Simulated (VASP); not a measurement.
SnS2, 6 atoms in the cell. The cell holds a slab with vacuum, 6 atoms: a = 3.665 Å, b = 3.665 Å, c = 23.437 Å, α = 90.00°, β = 90.00°, γ = 120.00°. 

- Program: VASP 6.6.1
- Task: single point
- Functional: PBE
- Dispersion: D3(BJ)
- Potentials or basis: VASP PAW PBE potentials, release 64 (S, Sn_d)
- Cutoff: 520 eV
- k mesh: 9 × 9 × 1
- Occupations: gaussian, width 0.05 eV
- Spin: no spin polarisation
- Dipole correction: yes
- Further INCAR settings: ALGO = Fast; EDIFF = 1e-06; NBANDS = 35

Potentials or basis: VASP PAW PBE potentials, release 64 (S, Sn_d).

The run is started by

```console
$ cat potpaw_PBE.64/S/POTCAR potpaw_PBE.64/Sn_d/POTCAR > POTCAR
$ mpirun -np 1 vasp_std > vasp.out
```

Hardware: 1 thread of Intel(R) Xeon(R) 6975P-C (Granite Rapids) (shared host).

Estimate the wall time of this run.

Wall time 2.3 min on 1 thread of Intel(R) Xeon(R) 6975P-C (Granite Rapids), on a shared host, peak memory 0.4 GiB. Counts: scf iterations 22, k points 12.
